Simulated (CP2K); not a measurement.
AlPt in CP2K: convergence with k mesh

AlPt:

```
CELL_PARAMETERS angstrom
3.09155 0.00000 0.00000
0.00000 3.09155 0.00000
0.00000 0.00000 3.09155
ATOMIC_POSITIONS crystal
Pt 0.46572 0.46349 0.49252
Al 0.01636 0.00567 0.96431
```

The cell comes from a database or a generator and needn't be the stable form of this composition.

The cell isn't the ideal one: atoms moved at random, drawn with an rms of 0.15 Å.

| Property | Result |
| --- | --- |
| Program | CP2K 2026.2 |
| Task | single point |
| Functional | PBE |
| Potentials or basis | POTENTIAL_UZH Pt GTH-PBE-q18, Al GTH-PBE-q3; DZVP-MOLOPT-PBE-GTH basis |
| Density cutoff | 6123 eV |
| k mesh | 3 × 3 × 3 |
| Occupations | fermi-dirac, width 0.01 eV |
| Spin | no spin polarisation |

These are the settings of the first run; the series varies k mesh, with any setting tied to it.

Hardware: 1 thread of Arm Neoverse V2, with other jobs on the host.

Problem. The values tried are 3 × 3 × 3, 4 × 4 × 4, 5 × 5 × 5, 6 × 6 × 6, 7 × 7 × 7, 9 × 9 × 9, 11 × 11 × 11, loosest first. From which on does the pressure stay within 0.1 GPa of the tightest run that finished?

Solution. From 9 × 9 × 9 on.

```csv
k mesh,"energy less the tightest run, at zero smearing (meV/atom)",pressure (GPa),largest force (eV/Å),SCF cycles,CPU time (s),peak memory (GiB)
3 × 3 × 3,-8.79,1.05,1.111,14,19,0.23
4 × 4 × 4,14.91,3.27,1.013,14,21,0.23
5 × 5 × 5,6.11,3.57,1.041,14,23,0.23
6 × 6 × 6,6.53,3.43,1.048,13,27,0.24
7 × 7 × 7,-11.27,2.87,1.038,13,31,0.25
9 × 9 × 9,-0.50,3.01,1.044,13,47,0.27
11 × 11 × 11,0.00,3.06,1.050,13,71,0.3
```

Against the tightest run, the energy stays within 1 meV/atom from 9 × 9 × 9 on. Not settled before the last step: the largest force (to 0.005 eV/Å). Meshes of other sizes hit other points, so gaps and Fermi surfaces needn't settle smoothly. The tightest run that finished is the yardstick and may itself not be fully converged.

Caveat, for the tightest run too: the basis of atomic orbitals isn't converged, which shifts pressures, moduli and gaps. Spin-orbit coupling is left out, which matters for the levels of Pt.
